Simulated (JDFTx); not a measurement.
Crystal: CdO (Monteponite).

```
Cd O
1.0
     0.00000    2.34950    2.34950
     2.34950    0.00000    2.34950
     2.34950    2.34950    0.00000
Cd O
1 1
Direct
  0.00000 0.00000 0.00000
  0.50000 0.50000 0.50000
```

Base run:

| Property | Result |
| --- | --- |
| Program | JDFTx 1.7.0 (patched build) |
| Functional | PBE |
| Potentials or basis | PseudoDojo-SR-PBE-0.5-standard |
| Cutoff | 1388 eV |
| Density cutoff | 5551 eV |
| k mesh | 10 × 10 × 10 |
| Occupations | fermi-dirac, width 0.05 eV |
| Spin | no spin polarisation |

Its results: band gap on the k mesh none (metal or under the smearing width).

Task: The run is repeated on the same cell with these changes: functional from PBE to HLE16; density cutoff from 5551 eV to 11102 eV. What comes out?

Result: Band gap on the k mesh 1.08 eV, indirect (least direct gap 1.98 eV).

Caveats: this crystal is a semiconductor, whose small gap the functional closes, so the metal is an error of the method (some runs); the potentials were made for a functional far from this one (some runs).

A k mesh can miss the band edges.

Wall time of the runs with 2 atoms in the input: PBE single point, 3.2 min; HLE16 single point, 4 min. They ran on one thread of Arm Neoverse V1. Launch command: `jdftx -c 1 -i CdO.in -o CdO.out`. Each time covers all that its run computed. The hosts were shared with other jobs, which can slow a run.
